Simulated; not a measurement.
Input for the program (plane-wave DFT, PAW):

```yaml
crystal:
  lattice:
    - [0.0, -3.3161211467, 0.0]
    - [3.3161211467, 0.0, 0.0]
    - [-1.6580605734, 1.6580605734, 7.0345552503]
  atoms:
    - { symbol: C, position: [0.0, 0.0, 0.0] }
    - { symbol: C, position: [0.6666666667, 0.6666666667, 0.3333333333] }
    - { symbol: Zr, position: [0.1666666667, 0.1666666667, 0.3333333333] }
    - { symbol: Hf, position: [0.5, 0.5, 0.0] }
    - { symbol: C, position: [0.3333333333, 0.3333333333, 0.6666666667] }
    - { symbol: Zr, position: [0.8333333333, 0.8333333333, 0.6666666667] }
basis:
  ecutwfc: 420
kpoints:
  mp_grid: { grid: [12, 12, 12] }
hamiltonian:
  xc: pbe
scf:
  occupations: { method: gaussian, width: 0.1 }
output:
  forces: true
  stress: true
  eigenvalues: true
  populations: true
relax:
  adjacent_minimum: "off"
  f_tol: 0.01
  max_steps: 45
  cell: { stress_tol: 0.05 }
```

Command:
```bash
dft run input.yaml --threads 2 --pin off --max-ram 5120MiB --backend cpu --events-out ev --progress --plain --runs-dir out
```

These are results of DFT PBE, scalar-relativistic, plane waves, PAW, not measurements.

Abridged output (iterations and final results):

```
SCF iter   1: F=—  HF=-24847.120850 eV  |F-HF|=—  |Δ(HF+E_count)|=         —  Δρ=1.92e-3  dr2=1.17e-2  ethr=1.77e-3  ⟨swp⟩=4.5  Hψ=19990  notcnv=0  defer=5
SCF iter   2: F=—  HF=-24847.119651 eV  |F-HF|=—  |Δ(HF+E_count)|=   1.20e-3  Δρ=8.98e-4  dr2=3.45e-3  ethr=1.89e-5  ⟨swp⟩=2.0  Hψ=8792  notcnv=0  defer=7
SCF iter   3: F=—  HF=-24847.119305 eV  |F-HF|=—  |Δ(HF+E_count)|=   3.46e-4  Δρ=3.46e-4  dr2=6.58e-4  ethr=5.57e-6  ⟨swp⟩=1.5  Hψ=6081  notcnv=0  defer=7
SCF iter   4: F=—  HF=-24847.119195 eV  |F-HF|=—  |Δ(HF+E_count)|=   1.10e-4  Δρ=1.26e-4  dr2=2.71e-5  ethr=1.06e-6  ⟨swp⟩=2.0  Hψ=7167  notcnv=0  defer=7
SCF iter   5: F=—  HF=-24847.119196 eV  |F-HF|=—  |Δ(HF+E_count)|=   1.37e-6  Δρ=8.69e-5  dr2=6.35e-6  ethr=4.36e-8  ⟨swp⟩=2.0  Hψ=10947  notcnv=0  defer=7
SCF iter   6: F=—  HF=-24847.119192 eV  |F-HF|=—  |Δ(HF+E_count)|=   4.17e-6  Δρ=2.43e-5  dr2=3.40e-7  ethr=1.02e-8  ⟨swp⟩=2.0  Hψ=10808  notcnv=0  defer=7
SCF iter   7: F=-24847.119192 eV  HF=-24847.119192 eV  |F-HF|=4.47e-8  |Δ(HF+E_count)|=   5.79e-8  Δρ=6.97e-6  dr2=5.71e-8  ethr=1.61e-10  ⟨swp⟩=7.6  Hψ=24800  notcnv=0
SCF 1 converged in 7 iterations: F = -24847.119192 eV  dr2 = 5.71e-8
relax step   1: F+E_penalty+E_count = -24847.11919217 eV  Δ(F+E_penalty+E_count) = +0.000e0 eV  max|allowed force component| = 1.711e-1 eV/Å  Δτ_max = 0.0000 Å  P = -0.005 GPa  Ω = 77.357 Å³  (7 SCF iters, dr2 threshold 1.00e-7 eV, accepted)
Crystal: 6 atoms, lattice volume = 77.353 Å³
Initial density: handed on by an earlier stage of this run
Initial wavefunctions: those handed on with the density
SCF iter   1: F=—  HF=-24847.121914 eV  |F-HF|=—  |Δ(HF+E_count)|=         —  Δρ=1.25e-3  dr2=2.23e-3  ethr=3.49e-6  ⟨swp⟩=1.8  Hψ=24021  notcnv=0
SCF iter   2: F=—  HF=-24847.121538 eV  |F-HF|=—  |Δ(HF+E_count)|=   3.75e-4  Δρ=7.29e-4  dr2=9.11e-4  ethr=3.49e-6  ⟨swp⟩=1.1  Hψ=6206  notcnv=0
SCF iter   3: F=—  HF=-24847.121297 eV  |F-HF|=—  |Δ(HF+E_count)|=   2.42e-4  Δρ=1.45e-4  dr2=3.11e-5  ethr=1.47e-6  ⟨swp⟩=2.0  Hψ=7865  notcnv=0
SCF iter   4: F=—  HF=-24847.121284 eV  |F-HF|=—  |Δ(HF+E_count)|=   1.31e-5  Δρ=6.76e-5  dr2=5.60e-6  ethr=5.02e-8  ⟨swp⟩=2.0  Hψ=10017  notcnv=0
SCF iter   5: F=—  HF=-24847.121282 eV  |F-HF|=—  |Δ(HF+E_count)|=   1.44e-6  Δρ=2.61e-5  dr2=1.10e-6  ethr=9.04e-9  ⟨swp⟩=2.0  Hψ=10672  notcnv=0
SCF iter   6: F=-24847.121281 eV  HF=-24847.121281 eV  |F-HF|=5.67e-8  |Δ(HF+E_count)|=   6.05e-7  Δρ=1.36e-5  dr2=1.60e-7  ethr=9.68e-10  ⟨swp⟩=5.2  Hψ=23646  notcnv=0
SCF 2 converged in 6 iterations: F = -24847.121281 eV  dr2 = 1.60e-7
relax step   2: F+E_penalty+E_count = -24847.12128143 eV  Δ(F+E_penalty+E_count) = -2.089e-3 eV  max|allowed force component| = 9.194e-2 eV/Å  Δτ_max = 0.0152 Å  P = +0.006 GPa  Ω = 77.353 Å³  energy of the carried Pulay correction = +4.089e-6 eV  (6 SCF iters, dr2 threshold 6.00e-7 eV, accepted)
Crystal: 6 atoms, lattice volume = 77.361 Å³
SCF iter   1: F=—  HF=-24847.122002 eV  |F-HF|=—  |Δ(HF+E_count)|=         —  Δρ=9.37e-4  dr2=2.48e-3  ethr=4.32e-6  ⟨swp⟩=1.3  Hψ=23633  notcnv=0
SCF iter   2: F=—  HF=-24847.121740 eV  |F-HF|=—  |Δ(HF+E_count)|=   2.62e-4  Δρ=4.13e-4  dr2=7.13e-4  ethr=3.99e-6  ⟨swp⟩=1.2  Hψ=6260  notcnv=0
SCF iter   3: F=—  HF=-24847.121634 eV  |F-HF|=—  |Δ(HF+E_count)|=   1.06e-4  Δρ=1.60e-4  dr2=1.50e-4  ethr=1.15e-6  ⟨swp⟩=1.4  Hψ=6366  notcnv=0
SCF iter   4: F=—  HF=-24847.121607 eV  |F-HF|=—  |Δ(HF+E_count)|=   2.62e-5  Δρ=6.62e-5  dr2=4.74e-6  ethr=2.43e-7  ⟨swp⟩=2.0  Hψ=7599  notcnv=0
SCF iter   5: F=—  HF=-24847.121607 eV  |F-HF|=—  |Δ(HF+E_count)|=   3.90e-7  Δρ=3.11e-5  dr2=8.10e-7  ethr=7.64e-9  ⟨swp⟩=2.0  Hψ=11256  notcnv=0
SCF iter   6: F=-24847.121606 eV  HF=-24847.121606 eV  |F-HF|=1.01e-7  |Δ(HF+E_count)|=   7.52e-7  Δρ=1.18e-5  dr2=1.20e-7  ethr=8.52e-10  ⟨swp⟩=5.6  Hψ=25144  notcnv=0
SCF 3 converged in 6 iterations: F = -24847.121606 eV  dr2 = 1.20e-7
relax step   3: F+E_penalty+E_count = -24847.12160623 eV  Δ(F+E_penalty+E_count) = -3.248e-4 eV  max|allowed force component| = 4.880e-2 eV/Å  Δτ_max = 0.0064 Å  P = -0.008 GPa  Ω = 77.361 Å³  energy of the carried Pulay correction = -5.133e-6 eV  (6 SCF iters, dr2 threshold 5.28e-7 eV, accepted)
Crystal: 6 atoms, lattice volume = 77.356 Å³
SCF iter   1: F=—  HF=-24847.121797 eV  |F-HF|=—  |Δ(HF+E_count)|=         —  Δρ=3.69e-4  dr2=3.90e-4  ethr=6.70e-7  ⟨swp⟩=1.1  Hψ=23572  notcnv=0
SCF iter   2: F=—  HF=-24847.121759 eV  |F-HF|=—  |Δ(HF+E_count)|=   3.87e-5  Δρ=1.79e-4  dr2=1.25e-4  ethr=6.29e-7  ⟨swp⟩=1.1  Hψ=6221  notcnv=0
SCF iter   3: F=—  HF=-24847.121733 eV  |F-HF|=—  |Δ(HF+E_count)|=   2.55e-5  Δρ=6.42e-5  dr2=2.10e-5  ethr=2.01e-7  ⟨swp⟩=2.0  Hψ=6898  notcnv=0
SCF iter   4: F=—  HF=-24847.121730 eV  |F-HF|=—  |Δ(HF+E_count)|=   3.70e-6  Δρ=2.47e-5  dr2=7.85e-7  ethr=3.38e-8  ⟨swp⟩=2.0  Hψ=7595  notcnv=0
SCF iter   5: F=—  HF=-24847.121730 eV  |F-HF|=—  |Δ(HF+E_count)|=   1.51e-8  Δρ=1.31e-5  dr2=1.31e-7  ethr=2.40e-10  ⟨swp⟩=5.7  Hψ=25795  notcnv=0
SCF iter   6: F=-24847.121729 eV  HF=-24847.121729 eV  |F-HF|=6.81e-9  |Δ(HF+E_count)|=   1.91e-7  Δρ=4.56e-6  dr2=1.59e-8  ethr=2.11e-10  ⟨swp⟩=4.2  Hψ=21208  notcnv=0
SCF 4 converged in 6 iterations: F = -24847.121729 eV  dr2 = 1.59e-8
relax step   4: F+E_penalty+E_count = -24847.12172931 eV  Δ(F+E_penalty+E_count) = -1.231e-4 eV  max|allowed force component| = 3.629e-4 eV/Å  Δτ_max = 0.0024 Å  P = +0.001 GPa  Ω = 77.356 Å³  energy of the carried Pulay correction = +8.145e-7 eV  (6 SCF iters, dr2 threshold 1.49e-7 eV, accepted)
Initial wavefunctions: pseudopotential atomic-orbital guess (no wavefunctions were taken with the density)
SCF iter   1: F=—  HF=-24847.121730 eV  |F-HF|=—  |Δ(HF+E_count)|=         —  Δρ=5.28e-6  dr2=2.07e-8  ethr=4.55e-8  ⟨swp⟩=4.2  Hψ=37362  notcnv=0
SCF iter   2: F=—  HF=-24847.121728 eV  |F-HF|=—  |Δ(HF+E_count)|=   2.50e-6  Δρ=2.91e-6  dr2=5.08e-9  ethr=3.34e-11  ⟨swp⟩=2.8  Hψ=13174  notcnv=0
SCF iter   3: F=—  HF=-24847.121728 eV  |F-HF|=—  |Δ(HF+E_count)|=   1.29e-9  Δρ=1.64e-6  dr2=2.21e-9  ethr=8.20e-12  ⟨swp⟩=2.5  Hψ=9375  notcnv=0
SCF iter   4: F=—  HF=-24847.121728 eV  |F-HF|=—  |Δ(HF+E_count)|=  4.55e-10  Δρ=5.00e-7  dr2=5.27e-10  ethr=3.56e-12  ⟨swp⟩=2.0  Hψ=10254  notcnv=0
SCF iter   5: F=—  HF=-24847.121728 eV  |F-HF|=—  |Δ(HF+E_count)|=  1.35e-10  Δρ=3.15e-7  dr2=1.80e-10  ethr=1.00e-12  ⟨swp⟩=2.0  Hψ=10645  notcnv=0
SCF iter   6: F=-24847.121728 eV  HF=-24847.121728 eV  |F-HF|=2.91e-11  |Δ(HF+E_count)|=  1.09e-11  Δρ=1.35e-7  dr2=3.54e-11  ethr=1.00e-12  ⟨swp⟩=3.0  Hψ=22799  notcnv=0
SCF 5 converged in 6 iterations: F = -24847.121728 eV  dr2 = 3.54e-11
SCF converged after 6 iterations
Free energy (F): -24847.121728 eV
Harris-Foulkes:  -24847.121728 eV  (|F-HF|=2.91e-11)
Internal energy: -24847.117131 eV  (E = F + TS)
E sigma→0 (E₀):  -24847.119429 eV
Entropy (-TS):   -0.004597 eV (-0.766 meV/atom)
Fermi energy:    16.542320 eV
--- Per-component energies (eV) ---
  E_band       = -42.097276
  E_kinetic    = 1355.693147
  E_local      = -7545.307613  (includes V_loc(G=0)·N_el)
  E_nonlocal   = -1008.380485
  E_hartree    = 3371.025195
  E_xc         = -771.558512
  E_vxc        = -832.207352  (∫ρ·V_xc dr)
  E_paw        = -13130.408697  (= ΣΔE_a)
  E_vpaw       = 1246.054314  (= ΣTr[D̂ρ^β])
  E_aug_tail   = 0.000070  (compensation charges beyond the density's cutoff)
  E_ewald      = -7118.180237
  E_smearing   = -0.004597  (= −TS)
--- Forces (eV/Å), atoms counted from 1 ---
  atom   1  C      0.00000000     0.00000000     0.00000000
  atom   2  C      0.00000000     0.00000000     0.00004716
  atom   3  Zr     0.00000000     0.00000000     0.00028485
  atom   4  Hf     0.00000000     0.00000000     0.00000000
  atom   5  C      0.00000000     0.00000000    -0.00004716
  atom   6  Zr     0.00000000     0.00000000    -0.00028485
--- Stress (GPa, compression-positive) ---
        0.001626       0.000000       0.000000
        0.000000       0.001626       0.000000
        0.000000       0.000000       0.001770
  P = ⅓ Tr σ = 0.0017 GPa (0.017 kbar)
--- Band table (eV; the first three rows and the last of 163) ---
  k-point 0: bands = ["-44.6153", "-31.5647", "-31.4973", "-13.3902", "-13.2142", "-13.2142", "-9.8920", "-9.5214", "-9.5214", "-9.4934", "-9.3783", "-9.3783", "4.8523", "5.3930", "5.4185", "5.4211", "5.4211", "5.4503", "5.4560", "5.4560", "6.4221", "6.5350", "13.1117", "13.1505", "15.2620", "15.3428", "16.1738", "16.1738", "16.2736", "16.2736", "17.4787", "17.4787", "17.4789", "17.6847", "17.6847", "17.7010", "19.4453", "19.4774"]
  k-point 1: bands = ["-44.6153", "-31.5647", "-31.4973", "-13.3902", "-13.2142", "-13.2142", "-9.8901", "-9.5212", "-9.5212", "-9.4956", "-9.3785", "-9.3785", "4.8753", "5.3938", "5.4185", "5.4211", "5.4211", "5.4503", "5.4560", "5.4560", "6.4032", "6.5161", "13.0197", "13.3268", "15.1335", "15.4967", "16.1531", "16.1531", "16.3056", "16.3056", "17.2054", "17.2540", "17.2540", "17.6660", "17.9444", "17.9444", "19.4551", "19.7437"]
  k-point 2: bands = ["-44.6153", "-31.5647", "-31.4973", "-13.3902", "-13.2142", "-13.2142", "-9.8847", "-9.5208", "-9.5208", "-9.5016", "-9.3789", "-9.3789", "4.9428", "5.3959", "5.4185", "5.4211", "5.4211", "5.4503", "5.4560", "5.4560", "6.3463", "6.4650", "13.0191", "13.5717", "14.9988", "15.7068", "16.1270", "16.1270", "16.3654", "16.3654", "16.6259", "16.9869", "16.9869", "17.5644", "18.3155", "18.3155", "19.4841", "20.2937"]
  k-point 162: bands = ["-44.5915", "-31.4611", "-31.4610", "-13.4885", "-13.4885", "-13.3170", "-9.9359", "-9.9359", "-9.7131", "-9.7131", "-9.6153", "-9.6031", "5.4166", "5.4277", "5.4277", "5.4287", "5.4459", "5.4504", "5.4504", "6.4106", "6.4851", "7.0139", "13.7601", "13.9315", "13.9315", "14.2944", "14.2944", "14.5186", "14.5186", "15.6477", "15.6828", "17.1253", "17.1253", "19.8971", "19.8971", "21.7944", "22.0052", "22.1941"]
--- Relaxed structure (4 steps of the walk, 4 accepted, 1 SCFs on fresh bases) ---
  F+E_penalty+E_count = -24847.12172780 eV   max|allowed force component| = 2.849e-4 eV/Å   (the final SCF, on the basis selected at the relaxed cell)
  cell:  # Å, volume = 77.3560 Å³
    - [0.0, -3.31604923, 0.0]
    - [3.31604923, 0.0, 0.0]
    - [-1.65802461, 1.65802461, 7.03480292]
  atoms:
    - { symbol: C, position: [0.0, 0.0, 0.0] }
    - { symbol: C, position: [0.66572460, 0.66572460, 0.33144920] }
    - { symbol: Zr, position: [0.16629563, 0.16629563, 0.33259126] }
    - { symbol: Hf, position: [0.5, 0.5, 0.0] }
    - { symbol: C, position: [0.33427539, 0.33427539, 0.66855079] }
    - { symbol: Zr, position: [0.83370436, 0.83370436, 0.66740873] }
--- Löwdin populations: 6 sites ---
  site symbol q [e]
     0      C      4.7325
     1      C      4.7274
     2     Zr     11.2243
     3     Hf     25.2376
     4      C      4.7274
     5     Zr     11.2243
  spilling = 0.002038 (of n_electrons = 62.000000)
```

The relaxation met its thresholds.

Time: 110 s on 2 threads of Intel(R) Xeon(R) Platinum 8375C CPU @ 2.90GHz (Ice Lake) (shared host), peak memory 0.81 GiB.

Spin–orbit coupling is left out, which can shift energies with elements as heavy as these.